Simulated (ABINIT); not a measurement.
# ZrO2 (P4_2/nmc) in ABINIT: settings compared

The runs below take ZrO2 through single point, with PBE, PBEsol.

Everything below comes from runs of ABINIT 10.8.3 (patched build). Logs are shortened: lines on timing, memory, paths and dates and some standing lists are left out, and cuts for length are marked. The log counts tension as positive stress, the text compression.

## Step 1: The structure

It takes space group P4_2/nmc (No. 137, tetragonal). Conventional cell: a = 3.596 Å, b = 3.596 Å, c = 5.177 Å, α = 90.00°, β = 90.00°, γ = 90.00°. Zr (site symmetry -4m2) has 8 O at 2.08 to 2.37 Å as nearest neighbours. O (site symmetry 2mm) is surrounded by 4 Zr at 2.08 to 2.37 Å.

## Step 2: Single point, PBE

run.abi

```
# Pseudopotentials
pp_dirpath "./"
pseudos "Zr.GGA_PBE-JTH.xml, O.GGA_PBE-JTH.xml"

# Structure
acell 3*1.0
rprim
     6.7956441168     0.0000000000     0.0000000000
     0.0000000000     6.7956441168     0.0000000000
     0.0000000000     0.0000000000     9.7831121472
ntypat 2
znucl 40 8
natom 6
typat 1 1 2 2 2 2
xred
     0.5000000000     0.5000000000     0.5000000000
     0.0000000000     0.0000000000     0.0000000000
     0.5000000000     0.0000000000     0.7970000000
     0.5000000000     0.0000000000     0.2970000000
     0.0000000000     0.5000000000     0.7030000000
     0.0000000000     0.5000000000     0.2030000000

# Plane-wave basis
ecut 23.0
pawecutdg 45.0

# k points
kptopt 1
ngkpt 9 9 6
nshiftk 1
shiftk 0.0 0.0 0.0

# Exchange and correlation
ixc 11

# Bands and occupations
nband 29
occopt 3
tsmear 0.05 eV

# SCF cycle
nstep 100
tolvrs 1.0e-9

# Output
iomode 3
prtwf 0
prtden 0
prteig 0
prtebands 0
enunit 2
```

Potentials or basis: JTH PAW PBE v2.0.

Run with:

```sh
$ abinit run.abi > log 2>&1
```

run.abo:

```text
.Version 10.8.3 of ABINIT
 Symmetries : space group P4_2/n m c (#137); Bravais tP (primitive tetrag.)
================================================================================
 Values of the parameters that define the memory need of the present run
     intxc =       0    ionmov =       0      iscf =      17    lmnmax =      18
     lnmax =       6     mgfft =      45  mpssoang =       3    mqgrid =    3001
     natom =       6  nloc_mem =       2    nspden =       1   nspinor =       1
    nsppol =       1      nsym =      16    n1xccc =       1    ntypat =       2
    occopt =       3   xclevel =       2
       mpw =        2405          nfft =       40500          nkpt =          60
 PAW method is used; the additional fine FFT grid is defined by:
   mgfftf=        60    nfftf =    121500
================================================================================
================================================================================

--------------------------------------------------------------------------------
------------- Echo of variables that govern the present computation ------------
--------------------------------------------------------------------------------
 -outvars: echo values of preprocessed input variables --------
            acell      1.0000000000E+00  1.0000000000E+00  1.0000000000E+00 Bohr
              amu      9.12240000E+01  1.59994000E+01
             ecut      2.30000000E+01 Hartree
           enunit           2
                       outvar_i_n : Printing only first  50 k-points.
              ixc          11
                       outvar_i_n : Printing only first  50 k-points.
         kptrlatt        9    0    0      0    9    0      0    0    6
          kptrlen      5.86986729E+01
            natom           6
            nband          29
            ngfft          30      30      45
          ngfftdg          45      45      60
             nkpt          60
            nstep         100
             nsym          16
           ntypat           2
                       prtocc : prtvol=0, do not print more k-points.
           occopt           3
        pawecutdg      4.50000000E+01 Hartree
         pawxcdev           0
           prtden           0
        prtebands           0
           prteig           0
            prtwf           0
            rprim      6.7956441168E+00  0.0000000000E+00  0.0000000000E+00
                       0.0000000000E+00  6.7956441168E+00  0.0000000000E+00
                       0.0000000000E+00  0.0000000000E+00  9.7831121472E+00
          spgroup         137
           tolvrs      1.00000000E-09
           tsmear      1.83746611E-03 Hartree
            typat      1  1  2  2  2  2
           useylm           1
                       outvars : Printing only first  50 k-points.
           xangst      1.7980499988E+00  1.7980499988E+00  2.5884999982E+00
                       0.0000000000E+00  0.0000000000E+00  0.0000000000E+00
                       1.7980499988E+00  0.0000000000E+00  4.1260689972E+00
                       1.7980499988E+00  0.0000000000E+00  1.5375689990E+00
                       0.0000000000E+00  1.7980499988E+00  3.6394309975E+00
                       0.0000000000E+00  1.7980499988E+00  1.0509309993E+00
            xcart      3.3978220584E+00  3.3978220584E+00  4.8915560736E+00
                       0.0000000000E+00  0.0000000000E+00  0.0000000000E+00
                       3.3978220584E+00  0.0000000000E+00  7.7971403813E+00
                       3.3978220584E+00  0.0000000000E+00  2.9055843077E+00
                       0.0000000000E+00  3.3978220584E+00  6.8775278395E+00
                       0.0000000000E+00  3.3978220584E+00  1.9859717659E+00
             xred      5.0000000000E-01  5.0000000000E-01  5.0000000000E-01
                       0.0000000000E+00  0.0000000000E+00  0.0000000000E+00
                       5.0000000000E-01  0.0000000000E+00  7.9700000000E-01
                       5.0000000000E-01  0.0000000000E+00  2.9700000000E-01
                       0.0000000000E+00  5.0000000000E-01  7.0300000000E-01
                       0.0000000000E+00  5.0000000000E-01  2.0300000000E-01
            znucl       40.00000    8.00000

================================================================================

 chkinp: Checking input parameters for consistency.

================================================================================
== DATASET  1 ==================================================================

--- !DatasetInfo
iteration_state: {dtset: 1, }
dimensions: {natom: 6, nkpt: 60, mband: 29, nsppol: 1, nspinor: 1, nspden: 1, mpw: 2405, }
cutoff_energies: {ecut:  23.0, pawecutdg:  45.0, }
electrons: {nelect:   4.80000000E+01, charge:   0.00000000E+00, occopt:   3.00000000E+00, tsmear:   1.83746611E-03, }
[... 136 lines left out ...]
    6       0.000000000000      0.000000000000      0.009878971251

 cartesian coordinates (angstrom) at end:
    1      1.79804999878898     1.79804999878898     2.58849999824721
    2      0.00000000000000     0.00000000000000     0.00000000000000
    3      1.79804999878898     0.00000000000000     4.12606899720605
    4      1.79804999878898     0.00000000000000     1.53756899895884
    5      0.00000000000000     1.79804999878898     3.63943099753558
    6      0.00000000000000     1.79804999878898     1.05093099928837

 cartesian forces (hartree/bohr) at end:
    1     -0.00000000000000    -0.00000000000000    -0.00000000000000
    2     -0.00000000000000     0.00000000000000     0.00000000000000
    3     -0.00000000000000    -0.00000000000000     0.00100979842631
    4     -0.00000000000000    -0.00000000000000     0.00100979842631
    5     -0.00000000000000    -0.00000000000000    -0.00100979842631
    6     -0.00000000000000    -0.00000000000000    -0.00100979842631
 frms,max,avg= 4.7602354E-04 1.0097984E-03   0.000E+00  0.000E+00  0.000E+00 h/b

 cartesian forces (eV/Angstrom) at end:
    1     -0.00000000000000    -0.00000000000000    -0.00000000000000
    2     -0.00000000000000     0.00000000000000     0.00000000000000
    3     -0.00000000000000    -0.00000000000000     0.05192592285020
    4     -0.00000000000000    -0.00000000000000     0.05192592285020
    5     -0.00000000000000    -0.00000000000000    -0.05192592285020
    6     -0.00000000000000    -0.00000000000000    -0.05192592285020
 frms,max,avg= 2.4478115E-02 5.1925923E-02   0.000E+00  0.000E+00  0.000E+00 e/A
 length scales=  1.000000000000  1.000000000000  1.000000000000 bohr
              =  0.529177210544  0.529177210544  0.529177210544 angstroms
 Fermi (or HOMO) energy (hartree) =   0.35057   Average Vxc (hartree)=  -0.42914
 Eigenvalues (hartree) for nkpt=  60  k points:
 kpt#   1, nband= 29, wtk=  0.00206, kpt=  0.0000  0.0000  0.0000 (reduced coord)
  -1.44110   -1.43906   -0.65358   -0.63338   -0.63338   -0.62888   -0.62769   -0.62769
  -0.34480   -0.29935   -0.27425   -0.26301    0.11830    0.13046    0.13567    0.13567
   0.21167    0.21167    0.25535    0.25535    0.28225    0.29791    0.29791    0.29803
   0.44952    0.46881    0.49041    0.49599    0.54514
      occupation numbers for kpt#   1
   2.00000    2.00000    2.00000    2.00000    2.00000    2.00000    2.00000    2.00000
   2.00000    2.00000    2.00000    2.00000    2.00000    2.00000    2.00000    2.00000
   2.00000    2.00000    2.00000    2.00000    2.00000    2.00000    2.00000    2.00000
   0.00000    0.00000    0.00000    0.00000    0.00000
 prteigrs : prtvol=0 or 1, do not print more k-points.

 Fermi (or HOMO) energy (eV) =   9.53960   Average Vxc (eV)= -11.67760
 Eigenvalues (   eV  ) for nkpt=  60  k points:
 kpt#   1, nband= 29, wtk=  0.00206, kpt=  0.0000  0.0000  0.0000 (reduced coord)
 -39.21431  -39.15876  -17.78479  -17.23503  -17.23503  -17.11277  -17.08041  -17.08041
  -9.38249   -8.14572   -7.46276   -7.15696    3.21921    3.54993    3.69166    3.69166
   5.75975    5.75975    6.94853    6.94853    7.68044    8.10663    8.10663    8.10982
  12.23211   12.75709   13.34487   13.49657   14.83391
 prteigrs : prtvol=0 or 1, do not print more k-points.

--- !EnergyTerms
iteration_state     : {dtset: 1, }
comment             : Components of total free energy in Hartree
kinetic             :  5.50435671214904E+01
hartree             :  2.90631599981860E+01
xc                  : -2.55959781667816E+01
Ewald energy        : -1.34020015429323E+02
psp_core            :  5.26611808382878E+00
local_psp           : -1.16030115871145E+02
PAW spherical_terms :  2.62155636296891E+01
internal            : -1.60057700634055E+02
'-kT*entropy'       : -2.24003252037367E-14
total_energy        : -1.60057700634055E+02
total_energy_eV     : -4.35539191359687E+03
...

--- !EnergyTermsDC
iteration_state     : {dtset: 1, }
comment             : '"Double-counting" decomposition of free energy'
band_energy         : -1.04748449384145E+01
Ewald energy        : -1.34020015429323E+02
psp_core            :  5.26611808382878E+00
xc_dc               : -2.36440751715640E+01
PAW spherical_terms :  2.81509067679621E+00
internal            : -1.60057726778676E+02
'-kT*entropy'       : -2.24003252037367E-14
total_energy_dc     : -1.60057726778676E+02
total_energy_dc_eV  : -4.35539262502826E+03
...

--- !EnergyTermsWithPAWCore
iteration_state     : {dtset: 1, }
comment             : 'Components of total free energy, including PAW core contributions'
Total energy        : -7.49908334628203E+03
Total energy DC     : -7.49908337242665E+03
Total energy (eV)   : -2.04060453426484E+05
Total energy DC (eV): -2.04060454137915E+05
...

 Cartesian components of stress tensor (hartree/bohr^3)
  sigma(1 1)= -1.45051059E-04  sigma(3 2)=  0.00000000E+00
  sigma(2 2)= -1.45051059E-04  sigma(3 1)=  0.00000000E+00
  sigma(3 3)= -1.78390461E-04  sigma(2 1)=  0.00000000E+00

-Cartesian components of stress tensor (GPa)         [Pressure=  4.5945E+00 GPa]
- sigma(1 1)= -4.26754948E+00  sigma(3 2)=  0.00000000E+00
- sigma(2 2)= -4.26754948E+00  sigma(3 1)=  0.00000000E+00
- sigma(3 3)= -5.24842858E+00  sigma(2 1)=  0.00000000E+00

== END DATASET(S) ==============================================================
================================================================================

 -outvars: echo values of variables after computation  --------
            acell      1.0000000000E+00  1.0000000000E+00  1.0000000000E+00 Bohr
           etotal     -1.6005772678E+02
            fcart     -0.0000000000E+00 -3.8694438754E-32 -8.2570204122E-29
                      -0.0000000000E+00  1.9347219377E-31  8.2570204122E-29
                      -0.0000000000E+00 -3.8694438754E-32  1.0097984263E-03
                      -0.0000000000E+00 -3.8694438754E-32  1.0097984263E-03
                      -0.0000000000E+00 -3.8694438754E-32 -1.0097984263E-03
                      -0.0000000000E+00 -3.8694438754E-32 -1.0097984263E-03
            rprim      6.7956441168E+00  0.0000000000E+00  0.0000000000E+00
                       0.0000000000E+00  6.7956441168E+00  0.0000000000E+00
                       0.0000000000E+00  0.0000000000E+00  9.7831121472E+00
           strten     -1.4505105867E-04 -1.4505105867E-04 -1.7839046143E-04
                       0.0000000000E+00  0.0000000000E+00  0.0000000000E+00
           xangst      1.7980499988E+00  1.7980499988E+00  2.5884999982E+00
                       0.0000000000E+00  0.0000000000E+00  0.0000000000E+00
                       1.7980499988E+00  0.0000000000E+00  4.1260689972E+00
                       1.7980499988E+00  0.0000000000E+00  1.5375689990E+00
                       0.0000000000E+00  1.7980499988E+00  3.6394309975E+00
                       0.0000000000E+00  1.7980499988E+00  1.0509309993E+00
             xred      5.0000000000E-01  5.0000000000E-01  5.0000000000E-01
                       0.0000000000E+00  0.0000000000E+00  0.0000000000E+00
                       5.0000000000E-01  0.0000000000E+00  7.9700000000E-01
                       5.0000000000E-01  0.0000000000E+00  2.9700000000E-01
                       0.0000000000E+00  5.0000000000E-01  7.0300000000E-01
                       0.0000000000E+00  5.0000000000E-01  2.0300000000E-01
 Calculation completed.
```

It took 2.1 min on 1 thread of Arm Neoverse V2, shared host; peak memory 0.23 GiB.

Results:

```yaml
Free_energy: -4355.3926 eV
Pressure: 4.6 GPa
Largest_force: 0.052 eV/Å
Band_gap_on_the_k_mesh: 4.01 eV, indirect (least direct gap 4.12 eV)
Valence_electrons_inside_the_program's_atomic_spheres: Zr 8.92, 8.91; O 4.62
```

Forces in eV/Å, atoms in the order of the input:
```
Zr   0.000  0.000  0.000
Zr   0.000  0.000  0.000
O    0.000  0.000  0.052
O    0.000  0.000  0.052
O    0.000  0.000 -0.052
O    0.000  0.000 -0.052
```

Stress tensor (GPa, compression positive):
```
4.27 0.00 0.00
0.00 4.27 0.00
0.00 0.00 5.25
```

Levels at points of the mesh, in eV from the valence-band top:
| k point | band 21 | band 22 | band 23 | band 24 | band 25 | band 26 | band 27 | band 28 |
| --- | --- | --- | --- | --- | --- | --- | --- | --- |
| (0.00, 0.00, 0.00) | -0.55 | -0.12 | -0.12 | -0.12 | 4.01 | 4.53 | 5.12 | 5.27 |
| (0.00, 0.00, 0.50) | -0.50 | -0.50 | -0.03 | -0.03 | 4.58 | 4.58 | 5.15 | 5.15 |

Caveat: an odd mesh through Γ misses points on the zone boundary, where band edges often lie. Expect the measured gap to be larger: semilocal functionals such as PBE lack the derivative discontinuity.

## Step 3: Single point, PBEsol

Changes to run.abi since step 2:

```diff
@@ -23,3 +23,3 @@
 # Plane-wave basis
-ecut 23.0
+ecut 625.861884 eV
 pawecutdg 45.0
@@ -28,3 +28,3 @@
 kptopt 1
-ngkpt 9 9 6
+ngkpt 3 3 2
 nshiftk 1
@@ -33,3 +33,3 @@
 # Exchange and correlation
-ixc 11
+ixc -116133
```

Potentials or basis: JTH PAW PBE v2.0.

Run with:

```sh
$ abinit run.abi > log 2>&1
```

Run time: 27 s. Hardware: 1 thread of Arm Neoverse V2, shared host; peak memory 0.14 GiB.

Results (log left out):

- Free energy: -4349.6293 eV
- Pressure: -2.3 GPa
- Largest force: 0.065 eV/Å
- Band gap on the k mesh: 3.94 eV, indirect (least direct gap 4.04 eV)
- Valence electrons inside the program's atomic spheres: Zr 8.92; O 4.60

Forces on the atoms (eV/Å):
```
Zr   0.000  0.000  0.000
Zr   0.000  0.000  0.000
O    0.000  0.000  0.065
O    0.000  0.000  0.065
O    0.000  0.000 -0.065
O    0.000  0.000 -0.065
```

Stress tensor (GPa, compression positive):
```
-2.76  0.00  0.00
 0.00 -2.76  0.00
 0.00  0.00 -1.40
```

Levels at points of the mesh, in eV from the valence-band top:
```csv
k point,band 22,band 23,band 24,band 25,band 26,band 27
"(0.00, 0.00, 0.00)",-0.10,-0.10,-0.10,3.94,4.45,5.08
"(0.00, 0.00, 0.50)",-0.48,-0.01,-0.01,4.53,4.53,5.11
```

Caveat: the k mesh is coarse (spacing up to 0.61 Å⁻¹), so the values aren't converged; the PAW data sets were made with another functional, which shifts forces and pressure a little; an odd mesh through Γ misses points on the zone boundary, where band edges often lie.
